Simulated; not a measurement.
# GaP (F-43m): La in place of Ga, part 2 of 2

Aim: put La in place of Ga into a supercell of GaP (F-43m) with 32 atoms, relax the atoms and find what it costs and how the neighbours respond.

DFT PBEsol, scalar-relativistic, plane waves, PAW.

### 3 More of the same log: La_Ga, charge +0, atoms relaxed at the host's cell

The log, continued:

```text
Free energy (F): -74162.281826 eV
Harris-Foulkes:  -74162.281826 eV  (|F-HF|=4.37e-9)
Internal energy: -74162.281826 eV  (E = F + TS)
E sigma→0 (E₀):  -74162.281826 eV
Fermi energy:    8.122427 eV
--- Per-component energies (eV) ---
  E_band       = -841.446697
  E_kinetic    = 3076.621471
  E_local      = -33569.740895  (includes V_loc(G=0)·N_el)
  E_nonlocal   = 7035.360598
  E_hartree    = 15487.205328
  E_xc         = -2154.588940
  E_vxc        = -2006.158470  (∫ρ·V_xc dr)
  E_paw        = -43436.134193  (= ΣΔE_a)
  E_vpaw       = -6351.936698  (= ΣTr[D̂ρ^β])
  E_aug_tail   = -0.001535  (compensation charges beyond the density's cutoff)
  E_ewald      = -20614.855373
  E_core_change = 13.851714  (= ΣΔE_core)
  E_smearing   = -0.000000  (= −TS)
  E_closure    = -0.000000  (closes the sum)
  Σ components = -74162.281826   (vs F -74162.281826, Δ=0.00e0)
--- Forces (eV/Å), atoms counted from 1 ---
  atom   1  La    -0.00000000     0.00000000     0.00000000
  atom   2  Ga     0.01180449    -0.00896174     0.01180449
  atom   3  Ga     0.00000000    -0.00000000    -0.00000000
  atom   4  Ga    -0.01180449     0.01180449     0.00896174
  atom   5  Ga    -0.00896174     0.01180449     0.01180449
  atom   6  Ga    -0.01180449    -0.00896174    -0.01180449
  atom   7  Ga     0.00000000    -0.00000000    -0.00000000
  atom   8  Ga    -0.01180449    -0.01180449    -0.00896174
  atom   9  Ga     0.00896174    -0.01180449     0.01180449
  atom  10  Ga     0.01180449     0.00896174    -0.01180449
  atom  11  Ga     0.01180449    -0.01180449     0.00896174
  atom  12  Ga     0.00000000    -0.00000000     0.00000000
  atom  13  Ga     0.00896174     0.01180449    -0.01180449
  atom  14  Ga    -0.01180449     0.00896174     0.01180449
  atom  15  Ga     0.01180449     0.01180449    -0.00896174
  atom  16  Ga    -0.00896174    -0.01180449    -0.01180449
  atom  17  P     -0.00781083     0.00781083     0.00781083
  atom  18  P      0.00444794     0.00326056    -0.00326056
  atom  19  P     -0.00326056     0.00444794     0.00326056
  atom  20  P      0.00781083    -0.00781083     0.00781083
  atom  21  P     -0.00781083    -0.00781083    -0.00781083
  atom  22  P      0.00326056     0.00326056    -0.00444794
  atom  23  P     -0.00326056     0.00326056     0.00444794
  atom  24  P      0.00326056    -0.00444794     0.00326056
  atom  25  P     -0.00326056    -0.00444794    -0.00326056
  atom  26  P      0.00326056     0.00444794    -0.00326056
  atom  27  P      0.00326056    -0.00326056     0.00444794
  atom  28  P     -0.00444794     0.00326056     0.00326056
  atom  29  P     -0.00326056    -0.00326056    -0.00444794
  atom  30  P      0.00781083     0.00781083    -0.00781083
  atom  31  P      0.00444794    -0.00326056     0.00326056
  atom  32  P     -0.00444794    -0.00326056    -0.00326056
  max |Σ_I F_I| component: 1.30e-17 eV/Å
--- Band table (eV) ---
  k-point 0: bands = ["-24.2009", "-8.2401", "-8.2401", "-8.2401", "-7.1991", "-7.1909", "-7.1909", "-7.1909", "-7.1859", "-7.1859", "-7.1859", "-7.1847", "-7.1847", "-7.1727", "-7.1727", "-7.1727", "-7.1332", "-7.1273", "-7.1273", "-7.1273", "-7.0815", "-7.0815", "-7.0815", "-7.0789", "-7.0789", "-7.0786", "-7.0786", "-7.0786", "-7.0673", "-7.0673", "-7.0623", "-7.0623", "-7.0623", "-7.0566", "-7.0566", "-7.0566", "-7.0504", "-7.0489", "-7.0489", "-7.0489", "-7.0169", "-7.0132", "-7.0132", "-7.0132", "-7.0129", "-7.0129", "-7.0129", "-7.0118", "-7.0118", "-7.0101", "-7.0101", "-7.0101", "-6.9999", "-6.9999", "-6.9967", "-6.9967", "-6.9967", "-6.9893", "-6.9893", "-6.9893", "-6.9891", "-6.9891", "-6.9891", "-6.9889", "-6.9832", "-6.9766", "-6.9766", "-6.9766", "-6.9726", "-6.9726", "-6.9726", "-6.9715", "-6.9715", "-6.9055", "-6.9055", "-6.9055", "-6.8894", "-6.8894", "-6.8894", "-4.3707", "-4.3707", "-4.3707", "-4.0167", "-2.7495", "-2.7495", "-2.7495", "-2.7292", "-2.7292", "-2.7228", "-2.7228", "-2.7228", "-2.3192", "-2.3192", "-2.3192", "-1.8766", "1.1426", "1.1426", "1.1549", "1.1549", "1.1549", "1.2044", "1.2044", "1.2044", "1.5086", "1.5086", "1.5086", "3.0502", "3.4998", "3.4998", "3.4998", "3.8167", "4.0088", "4.0088", "4.0088", "4.0985", "4.0985", "4.0985", "4.1515", "4.1515", "4.5770", "4.5770", "4.5770", "5.2629", "5.2629", "5.2707", "5.2707", "5.2707", "5.2753", "5.4847", "5.4847", "5.4847", "6.0443", "6.0443", "6.0443", "6.2770", "6.7028", "6.7028", "6.7657", "6.7657", "6.7657", "7.0907", "7.0907", "7.0907", "9.3275", "9.3275", "9.3788", "9.4299", "9.4299", "9.4299", "9.5897", "9.5897", "9.5897", "9.6588", "9.6588", "9.6588", "10.3137", "10.3137", "10.3137", "10.5120", "10.5120", "10.5120", "10.6468", "10.6468", "10.6468", "10.6799", "11.3706", "11.3706", "11.6816", "11.7408", "11.7408", "11.7408", "12.0743", "12.0743", "12.0743", "12.1620"]
  k-point 1: bands = ["-24.2009", "-8.2401", "-8.2400", "-8.2400", "-7.1999", "-7.1994", "-7.1994", "-7.1871", "-7.1870", "-7.1822", "-7.1812", "-7.1812", "-7.1757", "-7.1711", "-7.1702", "-7.1702", "-7.1516", "-7.1311", "-7.1311", "-7.1074", "-7.0857", "-7.0857", "-7.0824", "-7.0804", "-7.0769", "-7.0769", "-7.0731", "-7.0717", "-7.0717", "-7.0709", "-7.0691", "-7.0667", "-7.0660", "-7.0660", "-7.0606", "-7.0513", "-7.0475", "-7.0445", "-7.0445", "-7.0335", "-7.0239", "-7.0231", "-7.0179", "-7.0151", "-7.0151", "-7.0144", "-7.0121", "-7.0121", "-7.0070", "-7.0070", "-7.0055", "-7.0033", "-7.0008", "-6.9977", "-6.9977", "-6.9976", "-6.9950", "-6.9950", "-6.9926", "-6.9907", "-6.9907", "-6.9856", "-6.9850", "-6.9833", "-6.9799", "-6.9770", "-6.9770", "-6.9760", "-6.9745", "-6.9745", "-6.9727", "-6.9727", "-6.9702", "-6.9063", "-6.9057", "-6.9051", "-6.8901", "-6.8893", "-6.8890", "-4.8245", "-3.9260", "-3.8285", "-3.8285", "-3.6014", "-3.1415", "-3.0418", "-3.0418", "-3.0061", "-2.5644", "-2.4593", "-2.3709", "-2.3709", "-1.8796", "-1.8517", "-1.8517", "0.6444", "0.7714", "1.0642", "1.0744", "1.0744", "1.1382", "1.2853", "1.3714", "1.3714", "1.7627", "2.7425", "3.0162", "3.0491", "3.0491", "3.3735", "3.5584", "3.6377", "3.6377", "4.1604", "4.2240", "4.3530", "4.3530", "4.7875", "4.9031", "4.9055", "4.9055", "4.9405", "4.9405", "4.9429", "4.9900", "4.9968", "5.0755", "5.0755", "5.5582", "5.5817", "5.5817", "5.9649", "6.1034", "6.1483", "6.1848", "6.1848", "6.3659", "6.5576", "6.5631", "6.5631", "6.8029", "7.2402", "7.2402", "9.0045", "9.4756", "9.7777", "9.7845", "9.8130", "9.8130", "9.9508", "9.9508", "10.1143", "10.2067", "10.3545", "10.4166", "10.4390", "10.4562", "10.4562", "10.5634", "10.5634", "10.5814", "10.6065", "10.7512", "10.7512", "10.7997", "10.8844", "10.9623", "10.9623", "11.1901", "11.2400", "11.5564", "11.5848", "11.5848", "11.7421", "11.8267"]
--- Relaxed structure (5 steps of the walk, 5 accepted, 0 SCFs on fresh bases) ---
  F+E_penalty+E_count = -74162.28182637 eV   max|allowed force component| = 1.180e-2 eV/Å
  atoms:
    - { symbol: La, position: [0.25, 0.25, 0.5] }
    - { symbol: Ga, position: [0.5049361774784076, 0.25, 0.2447095272575987] }
    - { symbol: Ga, position: [0.75, 0.25, 0.0] }
    - { symbol: Ga, position: [-0.005290472742401305, 0.5049361774784075, 0.5] }
    - { symbol: Ga, position: [0.25, 0.5049361774784076, 0.2447095272575987] }
    - { symbol: Ga, position: [-0.005290472742401298, 0.25, 0.7549361774784076] }
    - { symbol: Ga, position: [0.75, 0.75, 0.5] }
    - { symbol: Ga, position: [0.5052904727424014, 0.5052904727424014, 0.010226650220808832] }
    - { symbol: Ga, position: [0.7602266502208088, 0.5052904727424012, 0.7552904727424012] }
    - { symbol: Ga, position: [-0.004936177478407522, 0.7397733497791912, 0.24506382252159253] }
    - { symbol: Ga, position: [0.5049361774784075, -0.005290472742401305, 0.5] }
    - { symbol: Ga, position: [0.25, 0.75, 0.0] }
    - { symbol: Ga, position: [0.7397733497791912, -0.004936177478407522, 0.24506382252159253] }
    - { symbol: Ga, position: [0.5052904727424012, 0.7602266502208088, 0.7552904727424012] }
    - { symbol: Ga, position: [-0.004936177478407526, -0.004936177478407526, -0.010226650220808832] }
    - { symbol: Ga, position: [0.25, -0.005290472742401298, 0.7549361774784076] }
    - { symbol: P, position: [0.25, -0.039550367192201105, 0.5] }
    - { symbol: P, position: [0.49426052097290835, -0.0022994451916607123, 0.24770055480833936] }
    - { symbol: P, position: [0.753440033835431, 0.005739479027091654, 0.0034400338354309556] }
    - { symbol: P, position: [-0.039550367192201105, 0.25, 0.5] }
    - { symbol: P, position: [0.25, 0.25, 0.21044963280779894] }
    - { symbol: P, position: [-0.002299445191660643, -0.002299445191660643, 0.7442605209729084] }
    - { symbol: P, position: [0.746559966164569, 0.5022994451916607, 0.5000000000000001] }
    - { symbol: P, position: [0.5022994451916607, 0.24999999999999997, -0.003440033835431039] }
    - { symbol: P, position: [0.746559966164569, 0.25, 0.7522994451916607] }
    - { symbol: P, position: [-0.0022994451916607123, 0.49426052097290835, 0.24770055480833936] }
    - { symbol: P, position: [0.5022994451916607, 0.746559966164569, 0.5000000000000001] }
    - { symbol: P, position: [0.24999999999999997, 0.5022994451916607, -0.003440033835431039] }
    - { symbol: P, position: [0.753440033835431, 0.753440033835431, 0.25573947902709177] }
    - { symbol: P, position: [0.5395503671922012, 0.5395503671922012, 0.7895503671922012] }
    - { symbol: P, position: [0.005739479027091654, 0.753440033835431, 0.0034400338354309556] }
    - { symbol: P, position: [0.25, 0.746559966164569, 0.7522994451916607] }
```

Wall time 42 s (8 threads of Arm Neoverse V1, shared host); peak memory 1.5 GiB.

The steps of the relaxation:

```
step  energy from step 1 (eV/cell)  largest force component (eV/Å)
   1                        0.0000                          3.3318
   2                       -3.0802                          1.1720
   3                       -3.8224                          0.0343
   4                       -3.8224                          0.0343
   5                       -3.8253                          0.0118
```

Step 1 is the start. Step 4 solves the same geometry again.

The largest move, 0.37 Å, is shared by several atoms, P21 among them.

It ends with free energy -74162.282 eV, gap on the mesh 1.76 eV.

Density in a lattice plane of the grid's cell (edges 9.42 and 9.42 Å, at 0.250 of the third edge), which holds La and Ga and P.

Ten even steps from ' ' (0.00 e/Å³) to '@' (52.31 e/Å³):
```
                                    ..          
                                                
                                                
::                                              
@@..                                          --
                                                
                                                
                                                
                                                
                                                
                                                
                                                
                                                
                                                
                      ..@@::                    
                        ::                      
                                                
                                                
                                    ..          
                                  ..@@..        
```
Columns run along the first of these edges and rows up along the second, over one cell in 24 and 20 even steps from the bottom left corner. Atoms in the plane (fractional): La at (0.25, 0.50), Ga at (0.50, 0.24), Ga at (0.75, 0.00), Ga at (0.99, 0.75), P at (0.96, 0.50), P at (0.25, 0.21), P at (0.50, 1.00), P at (0.75, 0.75).

ELF in the same plane.

Values, 12 rows by 12 columns:
```
0.13 0.17 0.07 0.02 0.32 0.79 0.67 0.72 0.26 0.28 0.48 0.14
0.22 0.25 0.16 0.02 0.15 0.38 0.25 0.10 0.72 0.92 0.78 0.46
0.32 0.26 0.11 0.02 0.03 0.03 0.02 0.25 0.67 0.02 0.90 0.22
0.31 0.43 0.08 0.14 0.10 0.02 0.03 0.38 0.79 0.69 0.56 0.26
0.84 0.80 0.31 0.90 0.80 0.10 0.03 0.15 0.32 0.13 0.21 0.86
0.17 0.74 0.76 0.03 0.90 0.14 0.02 0.02 0.02 0.03 0.74 0.14
0.79 0.20 0.80 0.76 0.31 0.08 0.11 0.16 0.07 0.06 0.71 0.67
0.18 0.02 0.20 0.74 0.80 0.43 0.26 0.25 0.17 0.03 0.24 0.29
0.02 0.18 0.79 0.17 0.84 0.31 0.32 0.22 0.13 0.01 0.02 0.02
0.02 0.29 0.67 0.14 0.86 0.26 0.22 0.46 0.14 0.10 0.18 0.10
0.02 0.24 0.71 0.74 0.21 0.56 0.90 0.78 0.48 0.25 0.26 0.18
0.01 0.03 0.06 0.03 0.13 0.69 0.02 0.92 0.28 0.50 0.25 0.10
```
Columns run along the first of these edges and rows up along the second, over one cell in 12 and 12 even steps from the bottom left corner. Atoms in the plane (fractional): La at (0.25, 0.50), Ga at (0.50, 0.24), Ga at (0.75, 0.00), Ga at (0.99, 0.75), P at (0.96, 0.50), P at (0.25, 0.21), P at (0.50, 1.00), P at (0.75, 0.75).

Both are smooth fields of the valence electrons: close to the nuclei they are not physical.

The highest ELF values outside the cores: 0.92 on the P–Ga line, 0.8 Å from P; 0.91 in the shell around P, 0.8 Å from P.

### 4 How the shell moved

| state | neighbours of the first change (round the atom where it ends) | largest move from the ideal sites (Å) | cell moment (μB) | gap on the mesh (eV) |
| --- | --- | --- | --- | --- |
| ideal sites | 4 P at 2.35 Å |  | 0.00 |  |
| charge 0 | 4 P at 2.73 Å | 0.37 | 0.00 | 1.76 |

### 5 Summary of results

This closing draws on all 2 parts.

| quantity | value |
| --- | --- |
| formation energy, neutral | 0.67 eV |
| largest move, neutral | 0.37 Å |

What this shows: With atoms taken from and given to the elements' standard states, the neutral defect costs 0.67 eV; that is one limit of the chemical potentials, and it holds no correction for gases. In the neutral cell the 4 nearest neighbours move out by 0.37 Å on average. A cell of 32 atoms is small: the defect feels its images, and no test of size was made. Spin–orbit coupling is left out.
